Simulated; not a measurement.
## NbN, one cell by several methods

```
Nb N
1.0
     2.96700    0.00000    0.00000
    -1.48350    2.56950    0.00000
     0.00000    0.00000    5.53800
Nb N
2 2
Direct
  0.33333 0.66667 0.25000
  0.66667 0.33333 0.75000
  0.00000 0.00000 0.00000
  0.00000 0.00000 0.50000
```

Atom numbers follow the list: Nb1, Nb2, N3, N4.

The conventional cell has a = 2.967 Å, b = 2.967 Å, c = 5.538 Å, α = 90.00°, β = 90.00°, γ = 120.00°. Nb (atom 1) has 6 N at 2.20 Å as nearest neighbours. N (atom 3) has 6 Nb at 2.20 Å as nearest neighbours.

The cell comes from COD entry 1539168, which wasn't checked; take it as a given geometry.

Levels of theory: DFT, PBE, PAW with the program's default frozen-core files, scalar-relativistic; DFT, PBE, all-electron PAW with datasets made for the crystal, scalar-relativistic; DFT, PBE, all-electron LAPW, scalar-relativistic.

For PAW: a Γ-centred 14×14×7 k mesh, Fermi–Dirac smearing of 0.05 eV, cutoff 420 eV, no spin polarisation. The crystal-made all-electron datasets (AE datasets) take a cutoff of 360 eV at this cell. LAPW targets a basis error of 0.5 meV/atom. The runs share mesh, smearing and spin set-up. Plane-wave (PAW) pressures include the program's estimate of the Pulay term.

Stress and pressure are positive in compression.

Spin–orbit coupling is left out, which moves gradients at and beside heavy atoms by some per cent and at worst by a factor of two.

In a metal, gradients converge slowly with the k mesh: the values move by tens of per cent from one mesh to another, at times in sign, so only the comparison on one mesh counts.

Levels count from the Fermi level.

```csv
quantity,PAW,AE datasets,LAPW
pressure (GPa),5.40,5.42,5.42
highest filled level at M (eV),-3.564,-3.564,-3.564
lowest empty level at M (eV),0.565,0.567,0.567
highest filled level at Γ (eV),-1.089,-1.092,-1.092
lowest empty level at Γ (eV),0.311,0.307,0.307
highest filled level at A (eV),-0.067,-0.066,-0.066
lowest empty level at A (eV),0.636,0.635,0.635
field gradient Vzz at Nb1 (10²¹ V/m²),3.83,3.86,–
field gradient Vzz at N3 (10²¹ V/m²),-0.79,-0.78,–
```

PAW's pressure differs from the LAPW value by -0.02 GPa. Datasets made for the crystal and LAPW share parts of one code, so their agreement isn't an independent check.

Cost: 3 timed runs behind this (inputs of 4 atoms) took 29 s to 1.7 min of wall time each, on one thread of Arm Neoverse V1. Launch command: `dft run input.yaml --threads 1 --pin off --max-ram 4096MiB --backend cpu --events-out ev --progress --plain --runs-dir out`. The hosts were shared, so the times are rough. The program was a development build.
